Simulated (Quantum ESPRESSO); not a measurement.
**SnS under changes of volume**

One of the cells (24.389 Å³/atom); the others are scaled copies at fixed shape and fractional positions:

```
CELL_PARAMETERS angstrom
0.00000 2.90000 2.90000
2.90000 0.00000 2.90000
2.90000 2.90000 0.00000
ATOMIC_POSITIONS crystal
Sn 0.50000 0.50000 0.50000
S 0.00000 0.00000 0.00000
```

Measurements of this composition are mostly on another form, of space group No. 62.

```yaml
Program: Quantum ESPRESSO 7.5
Functional: PBEsol
Potentials_or_basis: GBRV 1.5 PBEsol
Cutoff: 925 eV
Density_cutoff: 7401 eV
k_mesh: 8 × 8 × 8
Occupations: fermi-dirac, width 0.05 eV
Spin: no spin polarisation
```

```tsv
volume (Å³/atom)	energy over the lowest point (meV/atom)	pressure (GPa)	gap on the mesh (eV)
22.926	3.74	1.8	0.73
23.413	0.00	0.4	0.71
23.901	0.30	-0.8	0.68
24.389	4.23	-1.9	0.66
24.877	11.45	-3.0	0.62
25.365	21.60	-3.9	0.53
25.852	?	?	?
```

Task: What does the run at 25.852 Å³/atom give?

Result: Energy over the lowest point 34.43 meV/atom; pressure -4.7 GPa; gap on the mesh 0.44 eV.

Worked out: A Birch-Murnaghan fit of order 3 (a polynomial in V^(-2/3)) to the other rows has its minimum at 23.62 Å³/atom with B0 = V·E''(V) = 61 GPa and B' = 4.2. It gives 34.38 meV/atom at 25.852 Å³/atom, against the run's 34.43, and -dE/dV = -4.6 GPa, against -4.7. A parabola through the other rows of the gap, of slope -4.28 eV per unit of ln V there, extrapolates to 0.47 eV, against the run's 0.44.

Energies are extrapolated to zero smearing.

Caveats: spin-orbit coupling is left out, which moves the levels of the heavy elements.

A mesh can miss the band edges.

Run times: 7 timed runs behind this (PBEsol single point; inputs of 2 atoms) took 23 to 34 s of wall time each (median 31 s), on 2 MPI ranks of Arm Neoverse V1. Launch command: `OMP_NUM_THREADS=1 mpirun -n 2 pw.x -nk 2 -in pw.in > pw.out`. The hosts were shared with other jobs.
